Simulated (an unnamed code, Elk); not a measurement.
## Do two all-electron codes agree on YHg?

```yaml
crystal:
  lattice:
    - [3.68200, 0.00000, 0.00000]
    - [0.00000, 3.68200, 0.00000]
    - [0.00000, 0.00000, 3.68200]
  atoms:
    - { symbol: Y, position: [0.50000, 0.50000, 0.50000] }
    - { symbol: Hg, position: [0.00000, 0.00000, 0.00000] }
```

Atom numbers follow the list: Y1, Hg2.

The cell is COD entry 1523310, as deposited and not checked against the literature; nothing was relaxed.

Spin polarisation is left out, and whether a magnetic state lies lower isn't shown here.

Spin–orbit coupling is left out, though it moves levels of the heavy atoms by tenths of an eV or more.

All numbers are computed: DFT, PBE, all-electron LAPW, scalar-relativistic (unnamed code); DFT, PBE, all-electron APW+lo, Dirac cores, scalar-relativistic bands (Elk 11.2.3 with local patches).

For LAPW: a Γ-centred 11×11×11 k mesh, Fermi–Dirac smearing of 0.08 eV, basis error target 0.25 meV/atom, no spin polarisation. Elk uses a Γ-centred 8×8×8 k mesh, Fermi–Dirac smearing of 0.0816 eV, R·Kmax = 8 on the mean sphere radius, lmax = 10.

Levels are in eV from the Fermi level of each run, named by the unnamed code's filling and matched by band index.

```tsv
quantity	unnamed code	Elk	difference
third level below zero at R (0.500, 0.500, 0.500)	-1.987	-1.987	0.000
highest filled level at R (0.500, 0.500, 0.500)	-1.894	-1.895	-0.001
lowest empty level at R (0.500, 0.500, 0.500)	4.887	4.901	+0.014
third empty level at R (0.500, 0.500, 0.500)	5.403	5.414	+0.011
third level below zero at X (0.000, 0.500, 0.000)	-7.142	-7.128	+0.014
highest filled level at X (0.000, 0.500, 0.000)	-3.616	-3.618	-0.002
lowest empty level at X (0.000, 0.500, 0.000)	0.010	0.015	+0.005
third empty level at X (0.000, 0.500, 0.000)	1.041	1.051	+0.010
third level below zero at M (0.500, 0.500, 0.000)	-4.533	-4.531	+0.002
highest filled level at M (0.500, 0.500, 0.000)	-0.544	-0.543	+0.001
lowest empty level at M (0.500, 0.500, 0.000)	0.534	0.536	+0.002
third empty level at M (0.500, 0.500, 0.000)	2.872	2.884	+0.012
```

Problem. How closely do the listed levels (all under 8 eV) agree, and where least?

Solution. On average within 6 meV; the largest difference is 14 meV, for the third level below zero at X (0.000, 0.500, 0.000). Mesh, smearing or basis can differ between the runs, so the differences give a measure of numerical error and don't rank the programs.

Wall time of the runs with 2 atoms in the input: unnamed code, 38 s on one thread (processor not recorded). The unnamed code was a development build.
